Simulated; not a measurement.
Ti2O:

```
Ti O
1.0
     2.91940    0.00000    0.00000
    -1.45970    2.52827    0.00000
     0.00000    0.00000    4.71300
Ti O
2 1
Direct
  0.33333 0.66667 0.72126
  0.66667 0.33333 0.27874
  0.00000 0.00000 0.00000
```

```yaml
Program: an electronic-structure code
Task: single point
Functional: PBE
Potentials_or_basis: all-electron LAPW, scalar-relativistic
Cutoff: 345 eV (chosen from the basis error)
Basis_error_allowed: 0.001 eV/atom
k_mesh: 10 × 10 × 6
Occupations: fermi-dirac, width 0.05 eV
Spin: no spin polarisation
```

On this cell: pressure 11.9 GPa; largest force 1.111 eV/Å; band gap on the k mesh none (metal or under the smearing width).

The same run follows on a disturbed copy (atoms moved at random, drawn with an rms of 0.05 Å):

```xyz
3
Lattice="2.9194 0.0000 0.0000 -1.4597 2.5283 0.0000 0.0000 0.0000 4.7130" Properties=species:S:1:pos:R:3 pbc="T T T"
Ti    0.0328    1.6730    3.4365
Ti    1.4610    0.8678    1.3371
O     0.0205    0.0285    0.0058
```

**Question.** What changes?

**Answer.** The energy (extrapolated to zero smearing) moves by -1.4 meV/atom; pressure 12.0 GPa; largest force 1.117 eV/Å; band gap on the k mesh none (metal or under the smearing width).

Forces in eV/Å, atoms in the order of the input:
```
Ti  -0.079  0.213  0.777
Ti   0.109 -0.005 -1.112
O   -0.030 -0.208  0.334
```

Stress tensor (GPa, compression positive):
```
10.43 -0.31  0.09
-0.31 10.02 -0.32
 0.09 -0.32 15.61
```

Caveats: semilocal functionals often make such compounds metallic where correlation or magnetic order opens a gap, which also shifts bond lengths; forces of over 1 eV/Å show positions far from the minimum, so gaps and moduli don't describe the material at rest (some runs).

The runs don't all hold the same shells in valence.

Run times: of two timed runs behind this (PBE single point; inputs of 3 atoms), the shorter took 16 s of wall time and the longer 2.2 min, on 2 threads of Arm Neoverse V1. Launch command: `dft run input.yaml --threads 2 --pin off --max-ram 5120MiB --backend cpu --events-out ev --progress --plain --runs-dir out`. The hosts were shared, and the program was a development build.
